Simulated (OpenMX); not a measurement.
# Te2Pt (Moncheite) (P-3m1) in OpenMX: a series of runs, part 2 of 2

OpenMX 3.8.5.

## Step 6: Single point, LDA, 23.18 Å³/atom (volume scaled by 0.96)

Contents of Te2Pt.dat:

```
System.CurrrentDirectory             ./
System.Name                          Te2Pt
DATA.PATH                            ./DFT_DATA13
level.of.stdout                      1
level.of.fileout                     0
Species.Number                       2
<Definition.of.Atomic.Species
  Pt  Pt7.0-s3p2d2f1         Pt_CA13
  Te  Te7.0-s3p2d2f1         Te_CA13
Definition.of.Atomic.Species>

Atoms.Number                         3
Atoms.SpeciesAndCoordinates.Unit     FRAC
<Atoms.SpeciesAndCoordinates
    1  Pt    0.0000000000    0.0000000000    0.0000000000   8.000  8.000
    2  Te    0.6666666667    0.3333333333    0.7500000000   8.000  8.000
    3  Te    0.3333333333    0.6666666667    0.2500000000   8.000  8.000
Atoms.SpeciesAndCoordinates>

Atoms.UnitVectors.Unit               Ang
<Atoms.UnitVectors
     3.9558041672    0.0000000000    0.0000000000
    -1.9779020836    3.4258269012    0.0000000000
     0.0000000000    0.0000000000    5.1307075994
Atoms.UnitVectors>

scf.XcType                           LDA
scf.SpinPolarization                 off
scf.ElectronicTemperature            580.226
scf.maxIter                          100
scf.EigenvalueSolver                 band
scf.Kgrid                            9 9 5
scf.Mixing.Type                      rmm-diisk
scf.Init.Mixing.Weight               0.05
scf.Min.Mixing.Weight                0.001
scf.Max.Mixing.Weight                0.3
scf.Mixing.History                   25
scf.Mixing.StartPulay                8
scf.criterion                        1.0e-8
MD.Type                              nomd
scf.Ngrid                            48 48 70
scf.energycutoff                     500.0
```

Potentials or basis: OpenMX 2013 LDA set, Pt7.0-s3p2d2f1, Te7.0-s3p2d2f1, fixed grid of 48 × 48 × 70 points.

Command:

```sh
openmx Te2Pt.dat -nt 1 > Te2Pt.std
```

Results (log left out):

- Free energy: -7871.5338 eV
- Largest force: 1.648 eV/Å
- Band gap on the k mesh: none (metal or under the smearing width)
- Mulliken charges: Pt +0.73; Te -0.36 e

Caveat: the basis has few d functions beyond the semicore shells, which can make volumes several per cent too large; Mulliken charges move with the basis; the basis of atomic orbitals isn't converged, which shifts pressures, moduli and gaps; forces of over 1 eV/Å show positions far from the minimum, so gaps and moduli don't describe the material at rest.

## Step 7: Single point, LDA, 25.11 Å³/atom (volume scaled by 1.04)

Changes to Te2Pt.dat since step 6:

```diff
@@ -21,5 +21,5 @@
 <Atoms.UnitVectors
-     3.9558041672    0.0000000000    0.0000000000
-    -1.9779020836    3.4258269012    0.0000000000
-     0.0000000000    0.0000000000    5.1307075994
+     4.0627692093    0.0000000000    0.0000000000
+    -2.0313846047    3.5184613450    0.0000000000
+     0.0000000000    0.0000000000    5.2694420593
 Atoms.UnitVectors>
```

Command:

```sh
openmx Te2Pt.dat -nt 1 > Te2Pt.std
```

Results (log left out):

```
Free energy            : -7871.7119 eV
Largest force          : 0.552 eV/Å
Band gap on the k mesh : none (metal or under the smearing width)
Mulliken charges       : Pt +0.67; Te -0.33 e
```

Caveat: the basis has few d functions beyond the semicore shells, which can make volumes several per cent too large; Mulliken charges move with the basis; the basis of atomic orbitals isn't converged, which shifts pressures, moduli and gaps.

## Step 8: Single point, LDA, 22.69 Å³/atom (volume scaled by 0.94)

Changes to Te2Pt.dat since step 7:

```diff
@@ -21,5 +21,5 @@
 <Atoms.UnitVectors
-     4.0627692093    0.0000000000    0.0000000000
-    -2.0313846047    3.5184613450    0.0000000000
-     0.0000000000    0.0000000000    5.2694420593
+     3.9281402959    0.0000000000    0.0000000000
+    -1.9640701480    3.4018692859    0.0000000000
+     0.0000000000    0.0000000000    5.0948273514
 Atoms.UnitVectors>
```

Command:

```sh
openmx Te2Pt.dat -nt 1 > Te2Pt.std
```

Results (log left out):

- Free energy: -7871.4202 eV
- Largest force: 1.986 eV/Å
- Band gap on the k mesh: none (metal or under the smearing width)
- Mulliken charges: Pt +0.74; Te -0.37 e

Caveat: the basis has few d functions beyond the semicore shells, which can make volumes several per cent too large; Mulliken charges move with the basis; the basis of atomic orbitals isn't converged, which shifts pressures, moduli and gaps; forces of over 1 eV/Å show positions far from the minimum, so gaps and moduli don't describe the material at rest.

## Step 9: Single point, LDA, 25.59 Å³/atom (volume scaled by 1.06)

Changes to Te2Pt.dat since step 8:

```diff
@@ -21,5 +21,5 @@
 <Atoms.UnitVectors
-     3.9281402959    0.0000000000    0.0000000000
-    -1.9640701480    3.4018692859    0.0000000000
-     0.0000000000    0.0000000000    5.0948273514
+     4.0886474179    0.0000000000    0.0000000000
+    -2.0443237090    3.5408725311    0.0000000000
+     0.0000000000    0.0000000000    5.3030062894
 Atoms.UnitVectors>
```

Potentials or basis: OpenMX 2013 LDA set, Pt7.0-s3p2d2f1, Te7.0-s3p2d2f1, fixed grid of 48 × 48 × 70 points.

Command:

```sh
openmx Te2Pt.dat -nt 1 > Te2Pt.std
```

It converged, with:

```yaml
Free_energy: -7871.7017 eV
Largest_force: 0.333 eV/Å
Band_gap_on_the_k_mesh: none (metal or under the smearing width)
Mulliken_charges: Pt +0.65; Te -0.33 e
```

Caveat: the basis has few d functions beyond the semicore shells, which can make volumes several per cent too large; Mulliken charges move with the basis; the basis of atomic orbitals isn't converged, which shifts pressures, moduli and gaps.

## Step 10: Equation of state, LDA

This step only gathers the single runs of the series.

It converged, with:

| Quantity | Value |
| --- | --- |
| Equilibrium volume | 25.09 Å³/atom |
| Bulk modulus at fixed shape and positions | 111 GPa |
| Pressure derivative of the bulk modulus | 5.0 |

Energy against volume, from the lowest point:
```csv
volume (Å³/atom),energy (meV/atom)
22.694,97.24
23.177,59.38
23.660,31.83
24.143,13.42
24.626,3.10
25.108,0.00
25.591,3.40
```

Caveat: the basis has few d functions beyond the semicore shells, which can make volumes several per cent too large; volumes in these bases differ from converged ones by about 1 %, for some elements by several; the cell was scaled at fixed shape and fractional positions, which overstates the stiffness of a crystal with free parameters, most of all of layers and chains; the basis of atomic orbitals isn't converged, which shifts pressures, moduli and gaps. The run has no spin-orbit coupling, so splittings on Pt, Te are missing.
